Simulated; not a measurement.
# CuO under changes of volume

One of the cells (9.482 Å³/atom); the others are scaled copies at fixed shape and fractional positions:

```
Cu O
1.0
     0.00000   -2.11656   -2.11656
    -2.11656    0.00000   -2.11656
     2.11656    2.11656   -4.23312
Cu O
2 2
Direct
  0.50389 0.47699 0.48801
  0.00389 0.97699 0.98801
  0.74611 0.77301 0.76199
  0.24611 0.27301 0.26199
```

The cell comes from a database or a generator and needn't be the stable form of this composition.

- Program: an electronic-structure code
- Functional: LDA
- Potentials or basis: built-in PAW
- Cutoff: 420 eV (not typed: the program's choice for these potentials)
- k mesh: 10 × 10 × 6
- Occupations: fermi-dirac, width 0.05 eV
- Spin: no spin polarisation

| volume (Å³/atom) | energy over the lowest point (meV/atom) | pressure (GPa) | largest force (eV/Å) |
| --- | --- | --- | --- |
| 8.913 | 0.00 | 1.2 | 1.360 |
| 9.103 | 1.34 | -3.3 | 1.234 |
| 9.292 | ? | ? | ? |
| 9.482 | 18.62 | -10.9 | 1.008 |
| 9.671 | 33.43 | -14.0 | 0.906 |
| 9.861 | 51.82 | -16.8 | 0.811 |
| 10.051 | 73.31 | -19.3 | 0.723 |

Task: What does the run at 9.292 Å³/atom give?

Result: Energy over the lowest point 7.74 meV/atom; pressure -7.3 GPa; largest force 1.117 eV/Å.

Worked out: A Birch-Murnaghan fit of order 3 (a polynomial in V^(-2/3)) to the other rows has its minimum at 8.96 Å³/atom with B0 = V·E''(V) = 222 GPa and B' = 4.8 at fixed shape and positions, which overstates the stiffness. It gives 7.72 meV/atom at 9.292 Å³/atom, against the run's 7.74, and -dE/dV = -7.4 GPa, against -7.3.

Energies are extrapolated to zero smearing.

Caveats: the run has no spin polarisation; the PAW data sets come from PBE, with cores solved anew for the run's functional, which leaves a small shift of forces and pressure; forces of over 1 eV/Å show positions far from the minimum, so gaps and moduli don't describe the material at rest (some runs).

Timing: 7 timed runs behind this (LDA single point; inputs of 4 atoms) took 14 to 21 s of wall time each (median 17 s), on 2 threads of Arm Neoverse V1. Launch command: `dft run input.yaml --threads 2 --pin off --max-ram 5632MiB --backend cpu --events-out ev --progress --plain --runs-dir out`. The hosts were shared, so the times are rough. The program was a development build.
